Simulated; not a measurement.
# Zr (Im-3m): further runs

One crystal, Zr, is run at these levels: PBEsol; tasks: single point, equation of state.

All numbers are computed with an electronic-structure code; they aren't measurements. Logs are shortened: lines on timing, memory, paths and dates and some standing lists are left out, and cuts for length are marked.

## (1) The crystal as given

Symmetry: Im-3m, No. 229, cubic system. Conventional cell: a = 3.620 Å, b = 3.620 Å, c = 3.620 Å, α = 90.00°, β = 90.00°, γ = 90.00°. Zr (site symmetry m-3m) is surrounded by 8 Zr at 3.14 Å.

This isn't the form of Zr at room conditions, which is hcp.

## (2) Single point, PBEsol, 22.30 Å³/atom (volume scaled by 0.94)

input.yaml

```yaml
crystal:
  lattice:
    - [-1.7730508568, 1.7730508568, 1.7730508568]
    - [1.7730508568, -1.7730508568, 1.7730508568]
    - [1.7730508568, 1.7730508568, -1.7730508568]
  atoms:
    - { symbol: Zr, position: [0.0, 0.0, 0.0] }
hamiltonian:
  xc: pbesol
  pseudopotentials: { kind: paw }
kpoints:
  mp_grid: { grid: [10, 10, 10] }
scf:
  occupations: { method: fermi_dirac, width: 0.05 }
output:
  forces: true
  stress: true
  eigenvalues: true
```

Potentials or basis: built-in PAW.

Launch:

```console
> dft run input.yaml --threads 2 --pin off --max-ram 5632MiB --backend cpu --events-out ev --progress --plain --runs-dir out
```

Log:

```text
Warning: RAYON_NUM_THREADS=2 ignored (pool sized by the plan → 2); use --threads N
Engine: dft, x86_64-unknown-linux-gnu
Pseudopotentials: kind: paw
Pseudopotential: Zr, paw, valence charge 12, recommended cutoff 420 eV (normal), Zr.paw
Functional definition: PBEsol
  exchange = pbesol_x
  correlation = pbesol_c
Crystal: 1 atoms, lattice volume = 22.296 Å³
Basis set: ecut = 420 eV, 429 PW (Γ), exchange–correlation on 48×48×48 points (8 copies of the dense FFT grid, shifted against one another)
Bands: 10, of which v1, the nominal top of the filled ones, is band 6 counted from 1 (5 counted from 0)
Symmetry: 48 space group operations
Space group: Im-3m (ITA 229), of the structure as read, at distance tolerance 2.8e-5 Å
k-points: 47 of 1000
Non-local potential: Zr, projectors of the file, l = 0: 3, l = 1: 2, l = 2: 2, l = 3: 2
PAW form: soft (Blöchl's): semilocal exchange-correlation on the pseudo side does not see the compensation charge
PAW frozen core: Zr, regenerated for the run's functional, and the local potential with it (the file was generated under x = pbe(κ = 0.804, μ = 0.2195149727645171), c = pbe(β = 0.06672455060314922))
PAW one-centre angular grid: Zr, 590 points (default); XC on 64 Gauss nodes
Initial density: superposition of atomic densities (neutral atoms: chi_scale 0, normalization atom), corrected by the library's trained network
Initial wavefunctions: pseudopotential atomic-orbital guess
Functional: x = pbesol(κ = 0.804, μ = 0.12345679012345678), c = pbesol(β = 0.046)
SCF iter   1: F=—  HF=-4128.580519 eV  |F-HF|=—  |Δ(HF+E_count)|=         —  Δρ=3.41e-3  dr2=1.43e-3  ethr=1.77e-3  ⟨swp⟩=5.1  Hψ=2649  notcnv=0
preconditioner: auto → none  [metal: Δε(μ)=0.049 eV  Ē_g=5.144 eV  σ=0.050 eV  W_gap=0.23  n_scr=0 (ndim 8)  ℏωp=15.7 eV  f_vac=0.000  D(μ)=1.66/eV (n_scr^D=18)]
SCF iter   2: F=—  HF=-4128.580041 eV  |F-HF|=—  |Δ(HF+E_count)|=   4.78e-4  Δρ=1.54e-3  dr2=2.68e-4  ethr=1.19e-5  ⟨swp⟩=1.6  Hψ=952  notcnv=0
SCF iter   3: F=—  HF=-4128.580055 eV  |F-HF|=—  |Δ(HF+E_count)|=   1.44e-5  Δρ=1.40e-4  dr2=2.21e-6  ethr=2.24e-6  ⟨swp⟩=1.0  Hψ=470  notcnv=0
SCF iter   4: F=—  HF=-4128.580055 eV  |F-HF|=—  |Δ(HF+E_count)|=   3.80e-7  Δρ=1.02e-5  dr2=8.18e-9  ethr=1.84e-8  ⟨swp⟩=1.6  Hψ=539  notcnv=0
iter 5 did not close the SCF: its close was put off for the readings that it lacked (scf_convergence_deferred on its scf_iter line)
SCF iter   5: F=-4128.580055 eV  HF=-4128.580055 eV  |F-HF|=2.52e-9  |Δ(HF+E_count)|=   4.94e-9  Δρ=3.56e-6  dr2=3.12e-9  ethr=6.81e-11  ⟨swp⟩=2.0  Hψ=754  notcnv=0
SCF iter   6: F=-4128.580055 eV  HF=-4128.580055 eV  |F-HF|=9.64e-11  |Δ(HF+E_count)|=   1.33e-9  Δρ=8.68e-7  dr2=1.26e-10  ethr=2.60e-11  ⟨swp⟩=1.4  Hψ=1418  notcnv=0
SCF 1 converged in 6 iterations: F = -4128.580055 eV  dr2 = 1.26e-10
SCF converged after 6 iterations
Free energy (F): -4128.580055 eV
Harris-Foulkes:  -4128.580055 eV  (|F-HF|=9.64e-11)
Internal energy: -4128.566291 eV  (E = F + TS)
E sigma→0 (E₀):  -4128.573173 eV
Entropy (-TS):   -0.013764 eV (-13.764 meV/atom)
Fermi energy:    14.329237 eV
--- Per-component energies (eV) ---
  E_band       = -88.094510
  E_kinetic    = 333.708026
  E_local      = -608.516631  (includes V_loc(G=0)·N_el)
  E_nonlocal   = 82.802881
  E_hartree    = 188.163146
  E_xc         = -160.453130
  E_vxc        = -190.364260  (∫ρ·V_xc dr)
  E_paw        = -2900.432909  (= ΣΔE_a)
  E_vpaw       = -82.050570  (= ΣTr[D̂ρ^β])
  E_aug_tail   = 0.000023  (compensation charges beyond the density's cutoff)
  E_ewald      = -1064.003419
  E_core_change = 0.165720  (= ΣΔE_core)
  E_smearing   = -0.013764  (= −TS)
  E_closure    = 0.000000  (closes the sum)
  Σ components = -4128.580055   (vs F -4128.580055, Δ=0.00e0)
--- Forces (eV/Å), atoms counted from 1 ---
  atom   1  Zr    -0.00000000     0.00000000     0.00000000
  max |Σ_I F_I| component: 3.80e-32 eV/Å
--- Stress (GPa, compression-positive) ---
       -2.384496      -0.000000      -0.000000
       -0.000000      -2.384496       0.000000
       -0.000000       0.000000      -2.384496
  P = ⅓ Tr σ = -2.3845 GPa (-23.845 kbar)
--- Band table (eV; the first three rows and the last of 47) ---
  k-point 0: bands = ["-33.9913", "-11.4624", "-11.4624", "-11.4624", "8.8483", "15.4374", "15.4374", "15.4374", "18.0420", "18.0420"]
  k-point 1: bands = ["-33.9741", "-11.5774", "-11.4972", "-11.4633", "9.2017", "15.2032", "15.3444", "15.7850", "17.7133", "18.0402"]
  k-point 2: bands = ["-33.9288", "-11.8695", "-11.5870", "-11.4658", "10.1199", "14.6613", "14.9377", "16.7897", "17.4796", "18.0943"]
  k-point 46: bands = ["-33.6792", "-12.2272", "-12.2272", "-12.2272", "11.5786", "11.5786", "20.2477", "20.2477", "20.2477", "22.0035"]
```

It took 0.64 s on 2 threads of AMD EPYC 7R43 (Zen 3), shared host; peak memory 0.33 GiB.

Results:

```
Free energy            : -4128.5801 eV
Pressure               : -2.4 GPa
Band gap on the k mesh : none (metal or under the smearing width)
```

Caveat: the PAW data sets come from PBE, with cores solved anew for the run's functional, which leaves a small shift of forces and pressure.

## (3) Single point, PBEsol, 22.77 Å³/atom (volume scaled by 0.96)

input.yaml

```yaml
crystal:
  lattice:
    - [-1.7855375418, 1.7855375418, 1.7855375418]
    - [1.7855375418, -1.7855375418, 1.7855375418]
    - [1.7855375418, 1.7855375418, -1.7855375418]
  atoms:
    - { symbol: Zr, position: [0.0, 0.0, 0.0] }
hamiltonian:
  xc: pbesol
  pseudopotentials: { kind: paw }
kpoints:
  mp_grid: { grid: [10, 10, 10] }
scf:
  occupations: { method: fermi_dirac, width: 0.05 }
output:
  forces: true
  stress: true
  eigenvalues: true
  write_density: true
  write_potential: true
  elf: true
  volumetric_format: npy
```

Potentials or basis: built-in PAW.

Launch:

```console
> dft run input.yaml --threads 2 --pin off --max-ram 5632MiB --backend cpu --events-out ev --progress --plain --runs-dir out
```

Run time: 0.83 s. Hardware: 2 threads of AMD EPYC 7R43 (Zen 3), shared host; peak memory 0.34 GiB.

Results (log left out):

| Quantity | Value |
| --- | --- |
| Free energy | -4128.5704 eV |
| Pressure | -4.1 GPa |
| Band gap on the k mesh | none (metal or under the smearing width) |

Caveat: the PAW data sets come from PBE, with cores solved anew for the run's functional, which leaves a small shift of forces and pressure.

## (4) Single point, PBEsol, 23.24 Å³/atom (volume scaled by 0.98)

input.yaml

```yaml
crystal:
  lattice:
    - [-1.797851983, 1.797851983, 1.797851983]
    - [1.797851983, -1.797851983, 1.797851983]
    - [1.797851983, 1.797851983, -1.797851983]
  atoms:
    - { symbol: Zr, position: [0.0, 0.0, 0.0] }
hamiltonian:
  xc: pbesol
  pseudopotentials: { kind: paw }
kpoints:
  mp_grid: { grid: [10, 10, 10] }
scf:
  occupations: { method: fermi_dirac, width: 0.05 }
output:
  forces: true
  stress: true
  eigenvalues: true
```

Launch:

```console
> dft run input.yaml --threads 2 --pin off --max-ram 5632MiB --backend cpu --events-out ev --progress --plain --runs-dir out
```

It took 0.65 s on 2 threads of AMD EPYC 7R43 (Zen 3), shared host; peak memory 0.33 GiB.

It converged, with:

* Free energy: -4128.5559 eV
* Pressure: -5.6 GPa
* Band gap on the k mesh: none (metal or under the smearing width)

Caveat: the PAW data sets come from PBE, with cores solved anew for the run's functional, which leaves a small shift of forces and pressure.

## (5) Single point, PBEsol, 23.72 Å³/atom

input.yaml: that of step 4 with these lines changed.

```diff
@@ -2,5 +2,5 @@
   lattice:
-    - [-1.797851983, 1.797851983, 1.797851983]
-    - [1.797851983, -1.797851983, 1.797851983]
-    - [1.797851983, 1.797851983, -1.797851983]
+    - [-1.81, 1.81, 1.81]
+    - [1.81, -1.81, 1.81]
+    - [1.81, 1.81, -1.81]
   atoms:
```

Launch:

```console
> dft run input.yaml --threads 2 --pin off --max-ram 5632MiB --backend cpu --events-out ev --progress --plain --runs-dir out
```

It took 0.64 s on 2 threads of AMD EPYC 7R43 (Zen 3), shared host; peak memory 0.33 GiB.

It converged, with:

| Property | Result |
| --- | --- |
| Free energy | -4128.5371 eV |
| Pressure | -7.0 GPa |
| Band gap on the k mesh | none (metal or under the smearing width) |

Caveat: the PAW data sets come from PBE, with cores solved anew for the run's functional, which leaves a small shift of forces and pressure.

## (6) Single point, PBEsol, 24.19 Å³/atom (volume scaled by 1.02)

input.yaml: that of step 5 with these lines changed.

```diff
@@ -2,5 +2,5 @@
   lattice:
-    - [-1.81, 1.81, 1.81]
-    - [1.81, -1.81, 1.81]
-    - [1.81, 1.81, -1.81]
+    - [-1.8219871043, 1.8219871043, 1.8219871043]
+    - [1.8219871043, -1.8219871043, 1.8219871043]
+    - [1.8219871043, 1.8219871043, -1.8219871043]
   atoms:
@@ -18 +18,5 @@
   eigenvalues: true
+  write_density: true
+  write_potential: true
+  elf: true
+  volumetric_format: npy
```

Potentials or basis: built-in PAW.

Launch:

```console
> dft run input.yaml --threads 2 --pin off --max-ram 5632MiB --backend cpu --events-out ev --progress --plain --runs-dir out
```

Run time: 0.83 s. Hardware: 2 threads of AMD EPYC 7R43 (Zen 3), shared host; peak memory 0.33 GiB.

Results (log left out):

```
Free energy            : -4128.5144 eV
Pressure               : -8.3 GPa
Band gap on the k mesh : none (metal or under the smearing width)
```

Caveat: the PAW data sets come from PBE, with cores solved anew for the run's functional, which leaves a small shift of forces and pressure.

## (7) Single point, PBEsol, 24.67 Å³/atom (volume scaled by 1.04)

input.yaml

```yaml
crystal:
  lattice:
    - [-1.8338185209, 1.8338185209, 1.8338185209]
    - [1.8338185209, -1.8338185209, 1.8338185209]
    - [1.8338185209, 1.8338185209, -1.8338185209]
  atoms:
    - { symbol: Zr, position: [0.0, 0.0, 0.0] }
hamiltonian:
  xc: pbesol
  pseudopotentials: { kind: paw }
kpoints:
  mp_grid: { grid: [10, 10, 10] }
scf:
  occupations: { method: fermi_dirac, width: 0.05 }
output:
  forces: true
  stress: true
  eigenvalues: true
```

Launch:

```console
> dft run input.yaml --threads 2 --pin off --max-ram 5632MiB --backend cpu --events-out ev --progress --plain --runs-dir out
```

Wall time 0.65 s (2 threads of AMD EPYC 7R43 (Zen 3), shared host); peak memory 0.34 GiB.

Results (log left out):

* Free energy: -4128.4879 eV
* Pressure: -9.5 GPa
* Band gap on the k mesh: none (metal or under the smearing width)

Caveat: the PAW data sets come from PBE, with cores solved anew for the run's functional, which leaves a small shift of forces and pressure.

## (8) Single point, PBEsol, 25.14 Å³/atom (volume scaled by 1.06)

input.yaml

```yaml
crystal:
  lattice:
    - [-1.8454992086, 1.8454992086, 1.8454992086]
    - [1.8454992086, -1.8454992086, 1.8454992086]
    - [1.8454992086, 1.8454992086, -1.8454992086]
  atoms:
    - { symbol: Zr, position: [0.0, 0.0, 0.0] }
hamiltonian:
  xc: pbesol
  pseudopotentials: { kind: paw }
kpoints:
  mp_grid: { grid: [10, 10, 10] }
scf:
  occupations: { method: fermi_dirac, width: 0.05 }
output:
  forces: true
  stress: true
  eigenvalues: true
  write_density: true
  write_potential: true
  elf: true
  volumetric_format: npy
```

Launch:

```console
> dft run input.yaml --threads 2 --pin off --max-ram 5632MiB --backend cpu --events-out ev --progress --plain --runs-dir out
```

Wall time 0.84 s (2 threads of AMD EPYC 7R43 (Zen 3), shared host); peak memory 0.34 GiB.

The run converged. Its results:

```yaml
Free_energy: -4128.4581 eV
Pressure: -10.6 GPa
Band_gap_on_the_k_mesh: none (metal or under the smearing width)
```

Caveat: the PAW data sets come from PBE, with cores solved anew for the run's functional, which leaves a small shift of forces and pressure.

## (9) Equation of state, PBEsol

Potentials or basis: built-in PAW.

This step only gathers the single runs of the series.

Results:

```
Equilibrium volume : 21.68 Å³/atom (rough: see the caveat)
Bulk modulus       : 90 GPa (rough)
```

Energy against volume, from the lowest point:
```
volume (Å³/atom)  energy (meV/atom)
          22.296               0.00
          22.770               9.66
          23.245              24.13
          23.719              42.94
          24.193              65.69
          24.668              92.11
          25.142             121.92
```

Caveat: the minimum lies near or beyond the end of the volumes run.
